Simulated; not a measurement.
## AlGaP2: what symmetry allows forces and stress to be

```
Al Ga P
1.0
     4.03012    0.00707   -0.01809
     0.00707    4.03012   -0.01809
    -0.02553   -0.02553    5.52429
Al Ga P
1 1 2
Direct
  0.49977 0.50023 0.50000
  0.99705 0.00295 0.00000
  0.98809 0.48491 0.24318
  0.51509 0.01191 0.75682
```

Computed with an electronic-structure code, DFT PBEsol, scalar-relativistic, plane waves, PAW.

Plane waves to 420 eV, a k mesh through Γ of 8×8×6 on the computed 4-atom cell and Gaussian smearing (0.02 eV); no spin polarisation.

This distorted cell has space group C2, with 2 operations.

Task: Without a calculation: in which directions can each atom feel a force?

Result: A force must be left unchanged by every operation that keeps its atom in place, so it lies in the space that those operations leave fixed. Atoms that the group maps onto each other feel forces of one size.
```
atom site symmetry operations at the site equivalent to atom allowed force (Cartesian)
 Al1              2                       2                   1  along (0.71, -0.71, 0.00)
 Ga2              2                       2                   2  along (0.71, -0.71, 0.00)
  P3              1                       1                   3              any direction
  P4              1                       1                   3              any direction
```

That leaves 5 independent force components of 12, tied by 1 condition that the forces sum to zero, so 4 remain. A relaxation in this cell that keeps the symmetry moves the atoms in these directions alone.

Task: And the stress tensor?

Result: It must be invariant under the point group, which leaves 4 independent components: xx = yy, yz = xz.

Task: Do the computed values obey this?

Result: Yes. Forces (eV/Å):
```
Al1 -0.156  0.156  0.000
Ga2  0.485 -0.485  0.000
P3   0.366  0.695  0.519
P4  -0.695 -0.366 -0.519
```

Stress (GPa, compression positive, xx yy zz yz xz xy): -7.37 -7.37 -5.17 0.91 0.91 -0.21. The program imposes the same operations on density, forces and stress, so this confirms the analysis and is no independent test of the calculation.

Cost: 1 run of about 0.58 core-minutes, on Arm Neoverse N1 (shared hosts).